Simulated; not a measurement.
**VO: enthalpy against pressure**

VO, Fm-3m, a = 4.453 Å. The structure is a Materials Project entry; whether it is the stable form wasn't checked. The program: PBE+U, PAW, 420 eV, Γ-centred 10×10×10 mesh on 2 atoms, Gaussian smearing 0.02 eV; U_eff V 3.25 eV; collinear spin, largest moment 2.3 μB. Cell and atoms are relaxed at each pressure, and no other structure is tried, so the rows at high pressure may lie past a change of phase. y is the enthalpy over the state at zero pressure; there V0 = 11.039 Å³/atom. The pressures are the targets, met within 0.08 GPa.

| P (GPa) | y (eV/atom) |
| --- | --- |
| -1.0 | -0.0692 |
| 0.0 | 0.0000 |
| 1.0 | 0.0687 |
| 4.0 | 0.2723 |
| 12.0 | 0.7991 |
| 25.0 | 1.6141 |
| 50.0 | ? |
| 90.0 | 5.2179 |

Question: Fit y = c1 P + c2 P² + c3 P³ to the other rows, say what c1 and c2 mean, and predict the missing value.

Answer: Least squares on the rows shown. y = 0.068726 P − 0.00018470 P² + 7.2520×10⁻⁷ P³. Since dH/dP = V, c1 is V0: 0.068726 eV/GPa × 160.2 = 11.010 Å³ against 11.039; c2 = −V0/(2B0) gives B0 = 186 GPa, where a Birch–Murnaghan fit to the volumes of the same runs (not shown) gives 158 GPa: a cubic over this range folds the higher terms into c2. Above P = −c2/(3 c3) = 85 GPa the cubic's slope, the volume, would rise with pressure, so the form fails there. At P = 50.0 the fit asked for gives 3.0652 eV/atom. The run gave 3.0764 eV/atom, so the fit is 0.0112 eV/atom too low, 0.21 % of the span of the series, against an rms of 0.0002 eV/atom on the fitted rows. With a term in P⁴ added, a fit to the same known rows predicts 3.0835 eV/atom, a smaller miss on the other side. Also, this row ran on the mesh 12×12×12, its neighbour on 10×10×10, which can shift it a little.

The state reached may not be the lowest one. The cell holds one magnetic atom, so it can only be ferromagnetic; an antiferromagnetic order may lie lower. Where the gap has closed, the smearing of 0.02 eV or less is narrow for a metal on this mesh. The mesh isn't the same in all rows (10×10×10, 12×12×12, 16×16×16).

Cost: 15 of the runs behind this (inputs of 2 atoms) took 3.4 to 29 s of wall time each (median 8.5 s), on one thread (processor not recorded). For example: PBE+U cell relaxation, 17 s. The program was a development build.
